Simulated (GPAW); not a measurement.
TaW: relaxation of cell and atoms with PBEsol

Crystal: TaW.

```xyz
2
Lattice="1.6141 -2.3070 0.0000 1.6141 2.3070 0.0000 0.0000 0.0000 4.5214" Properties=species:S:1:pos:R:3 pbc="T T T"
W     1.6141    0.0000    2.2607
Ta    0.0000    0.0000    0.0000
```

The cell comes from a database or a generator and needn't be the stable form of this composition.

```yaml
Program: GPAW 26.7.0
Task: relaxation of cell and atoms
Functional: PBEsol
Potentials_or_basis: PAW data sets generated in the run's folder for this functional
Cutoff: 600 eV
Basis: pw
k_mesh: 7 × 7 × 5
Occupations: fermi-dirac, width 0.05 eV
Spin: no spin polarisation
Target_pressure: 2 GPa
Maxiter: 150
Optimizer: BFGS
Fmax: 0.02 eV/Å
Max_steps: 60
Target_pressure: 2 GPa
Convergence: density=1e-05 forces=0.0001
```

```
Relaxed volume                                         : 16.40 Å³/atom
Relaxed cell                                           : a = 2.781 Å, b = 2.781 Å, c = 4.515 Å, α = 90.00°, β = 90.00°, γ = 110.06°
Space group after relaxing (to 0.05 Å)                 : Cmmm (No. 65)
Energy change on relaxing (the enthalpy is what falls) : -4.2 meV/atom
Ionic steps                                            : 5
Pressure after relaxing                                : 2.0 GPa
Band gap on the k mesh                                 : none (metal or under the smearing width)
```

The path:
| step | energy change (eV) | largest force (eV/Å) | pressure (GPa) | volume (Å³) |
| --- | --- | --- | --- | --- |
| 1 | 0.0000 | 0.0000 | -4.72 | 33.67 |
| 2 | -0.0089 | 0.0000 | -0.87 | 33.17 |
| 3 | -0.0077 | 0.0000 | 2.12 | 32.80 |
| 4 | -0.0078 | 0.0000 | 2.13 | 32.80 |
| 5 | -0.0085 | 0.0000 | 2.01 | 32.80 |

Final structure:
```
W Ta
1.0
     1.59403   -2.27891    0.00000
     1.59403    2.27891    0.00000
     0.00000    0.00000    4.51490
W Ta
1 1
Direct
  0.50000 0.50000 0.50000
  0.00000 0.00000 0.00000
```

Levels at points of the mesh, in eV from the Fermi level:
```csv
k point,band 11,band 12,band 13,band 14,band 15,band 16,band 17,band 18
"(0.00, 0.00, 0.00)",-2.30,0.00,0.02,0.32,1.72,2.82,3.13,4.06
```

Wall time 85 s on 1 thread of Arm Neoverse V2 (shared host), peak memory 0.26 GiB.

Caveat: the real-space grid changes only in steps as the cell moves. Spin-orbit coupling is left out, which matters for the levels of Ta, W.
